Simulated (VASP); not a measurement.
A run of VASP 6.6.1 is set up as follows.

The input INCAR:

```
SYSTEM = MgAu3
PREC     = Accurate       ! precision mode
ENCUT    = 520            ! plane-wave cutoff, eV
EDIFF    = 1E-6           ! SCF threshold, eV
ISMEAR   = -1             ! smearing method
SIGMA    = 0.1            ! smearing width, eV
LREAL    = .FALSE.        ! projectors in reciprocal space
LASPH    = .TRUE.         ! aspherical terms in the spheres
NELM     = 100            ! most SCF steps
ALGO     = Fast           ! electronic algorithm
ISIF     = 2              ! what is computed and relaxed
LWAVE    = .FALSE.        ! write WAVECAR
LCHARG   = .FALSE.        ! write CHGCAR
GGA      = B5             ! functional
ALDAX    = 1.0          
AGGAX    = 1.0          
AGGAC    = 1.0          
ALDAC    = 0.0          
NBANDS   = 26             ! bands
```

Contents of KPOINTS:

```
regular mesh
0
G
  6 6 6
  0 0 0
```

The input POSCAR:

```
MgAu3
1.0
    4.1065273200      0.0000000000      0.0000000000
    0.0000000000      4.1065273200      0.0000000000
    0.0000000000      0.0000000000      4.1065273200
Mg Au
1 3
Direct
    0.0000000000      0.0000000000      0.0000000000
    0.5000000000      0.5000000000      0.0000000000
    0.5000000000      0.0000000000      0.5000000000
    0.0000000000      0.5000000000      0.5000000000
```

Potentials or basis: VASP PAW PBE potentials, release 64 (Mg, Au).

Launch:

```sh
$ cat potpaw_PBE.64/Mg/POTCAR potpaw_PBE.64/Au/POTCAR > POTCAR
$ mpirun -np 1 vasp_std > vasp.out
```

Estimate the pressure.

11.3 GPa.

Predict the band gap on the k mesh.

none (metal or under the smearing width).

Caveat: the PAW data sets were made with another functional, which shifts forces and pressure a little. Spin-orbit coupling is left out, which matters for the levels of Au.

Cost: the BLYP single point behind this (4 atoms in its input) needed 31 s on one MPI rank of Intel Xeon 6975P-C (Granite Rapids). The host was shared with other jobs, which can slow a run.
